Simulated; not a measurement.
## GaP (R-3m), clamped-ion strain scan

Level of theory: DFT PBE, scalar-relativistic, plane waves, PAW. Settings: plane waves to 420 eV, k-mesh 9×9×9 (Γ-centred), Gaussian smearing 0.05 eV. No spin polarisation. Energies are free energies at this smearing, counted from the undisturbed cell; pressure is positive in compression.

The starting cell (as given, not relaxed at this level; it stands at 0.0 GPa; this form isn't the usual structure):

```xyz
4
Lattice="1.9430 1.1218 6.4308 -1.9430 1.1218 6.4308 0.0000 -2.2436 6.4308" Properties=species:S:1:pos:R:3 pbc="T T T"
Ga    0.0000    0.0000    8.3994
Ga    0.0000    0.0000   10.8930
P     0.0000    0.0000    1.1072
P     0.0000    0.0000   18.1853
```

The cell is strained by ε times the Voigt pattern (1, 1, 0, 0, 0, 0) (xx, yy, zz, yz, xz, xy; engineering shear) with fractional coordinates fixed.

Over the sampled range (-0.1000 to 0.1000), is the undisturbed cell the lowest point?

Yes, every other sampled point lies higher.

Which end lies higher in energy, -0.1000 or +0.1000?

-0.1000: 343.4 against 177.1.

Does the gap on the k-mesh survive along the scan?

It is 0.94 eV at the start and reads zero at ε = 0.1000. Where the gap reads zero the k-mesh, chosen for the insulator, is on the coarse side.

The scan:

```tsv
ε	ΔE (meV/atom)
-0.1000	343.4
-0.0500	72.1
0.0000	0.0
0.0250	14.3
0.0750	108.3
0.1000	177.1
```

Time and hardware: 6 of the runs behind this (PBE single point; inputs of 4 atoms) took 5.4 to 9.7 s of wall time each (median 6.8 s), on one thread (processor not recorded). The program was a development build.
